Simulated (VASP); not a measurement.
TaS2:

```
CELL_PARAMETERS angstrom
3.33852 0.00000 0.00000
-1.66926 2.89124 0.00000
0.00000 0.00000 12.55107
ATOMIC_POSITIONS crystal
Ta 0.00000 0.00000 0.75000
Ta 0.00000 0.00000 0.25000
S 0.33333 0.66667 0.37347
S 0.66667 0.33333 0.87347
S 0.66667 0.33333 0.62653
S 0.33333 0.66667 0.12653
```

The cell is a database's computed one.

| Property | Result |
| --- | --- |
| Program | VASP 6.6.1 |
| Task | relaxation of cell and atoms |
| Functional | PBE |
| Dispersion | TS |
| Potentials or basis | VASP PAW PBE potentials, release 64 (Ta_pv, S) |
| Cutoff | 600 eV |
| k mesh | 9 × 9 × 3 |
| Occupations | fermi-dirac, width 0.05 eV |
| Spin | no spin polarisation |

At the start: pressure -0.9 GPa; volume 20.19 Å³/atom.

**Question.** Where does the relaxation end?

**Answer.** Over 17 steps the energy falls by 11.7 meV/atom and the volume is 18.47 Å³/atom (-8.5 %); space group P6_3/mmc (No. 194, to 0.05 Å).

The path:
```csv
step,energy change (eV),largest force (eV/Å),pressure (GPa),volume (Å³)
1,0.0000,0.1630,-0.93,121.15
2,-0.0091,0.1937,0.55,119.11
3,-0.0093,0.1892,0.37,119.38
4,-0.0145,0.0316,-0.57,119.30
5,-0.0145,0.0106,-0.49,119.30
6,-0.0189,0.0203,-0.49,118.81
7,-0.0313,0.0442,-0.49,117.31
8,-0.0526,0.0781,-0.41,114.33
9,-0.0643,0.1565,0.29,108.41
10,-0.0655,0.0734,-0.04,111.64
11,-0.0676,0.0910,0.06,110.61
12,-0.0639,0.1855,0.56,110.65
13,-0.0697,0.0061,0.23,110.63
14,-0.0696,0.0285,0.27,110.63
15,-0.0687,0.0803,-0.87,111.46
16,-0.0701,0.0192,-0.23,110.99
17,-0.0701,0.0030,0.00,110.83
```

Final structure:
```
Ta S
1.0
     3.31382    0.00000    0.00000
    -1.65691    2.86985    0.00000
     0.00000    0.00000   11.65348
Ta S
2 4
Cartesian
  0.0000 0.0000 8.7401
  0.0000 0.0000 2.9134
  0.0000 1.9132 4.4739
  1.6569 0.9566 10.3007
  1.6569 0.9566 7.1795
  0.0000 1.9132 1.3528
```

Caveat: atom-pairwise D2, TS and ULG terms overbind metals.

The VASP run behind this (6 atoms in its input) needed 11 min of wall time on one MPI rank of Intel Xeon Platinum 8559C (Emerald Rapids). Command: `mpirun -np 1 vasp_std > vasp.out`. The host was shared with other jobs, which can slow a run.
